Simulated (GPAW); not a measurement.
Crystal: TiAl.

```
CELL_PARAMETERS angstrom
2.86726 0.00000 0.00000
-1.43363 2.48312 0.00000
0.00000 0.00000 4.67808
ATOMIC_POSITIONS crystal
Ti 0.00000 0.00000 0.00000
Al 0.33333 0.66667 0.50000
```

The cell comes from a database or a generator and needn't be the stable form of this composition.

| Quantity | Value |
| --- | --- |
| Program | GPAW 26.7.0 |
| Task | relaxation of cell and atoms |
| Functional | PBEsol |
| Dispersion | D3(BJ) |
| Potentials or basis | PAW data sets generated in the run's folder for this functional |
| Cutoff | 600 eV |
| Basis | pw |
| k mesh | 9 × 9 × 5 |
| Occupations | fermi-dirac, width 0.05 eV |
| Spin | no spin polarisation |

At the start: pressure -7.5 GPa; volume 16.65 Å³/atom.

**Question.** Where does the relaxation end?

**Answer.** Over 7 steps the energy falls by 25.8 meV/atom and the volume is 15.52 Å³/atom (-6.8 %); space group P-6m2 (No. 187, to 0.05 Å).

The path:
| step | energy change (eV) | largest force (eV/Å) | pressure (GPa) | volume (Å³) |
| --- | --- | --- | --- | --- |
| 1 | 0.0000 | 0.0000 | -7.50 | 33.31 |
| 2 | -0.0218 | 0.0000 | -5.90 | 32.76 |
| 3 | -0.0499 | 0.0000 | 0.44 | 30.94 |
| 4 | -0.0505 | 0.0000 | -0.04 | 31.06 |
| 5 | -0.0508 | 0.0000 | -0.13 | 31.08 |
| 6 | -0.0515 | 0.0000 | -0.22 | 31.08 |
| 7 | -0.0516 | 0.0000 | -0.09 | 31.04 |

Final structure:
```
Ti Al
1.0
     2.79444    0.00000    0.00000
    -1.39722    2.42005    0.00000
     0.00000    0.00000    4.59001
Ti Al
1 1
Direct
  0.00000 0.00000 0.00000
  0.33333 0.66667 0.50000
```

Caveat: the real-space grid changes only in steps as the cell moves; pairwise dispersion overbinds metals, which lowers pressure and volume.

The PBEsol+D3(BJ) cell relaxation behind this (2 atoms in its input) took 69 s (wall time) on one thread of Arm Neoverse V2. The host was shared, so the time is rough.
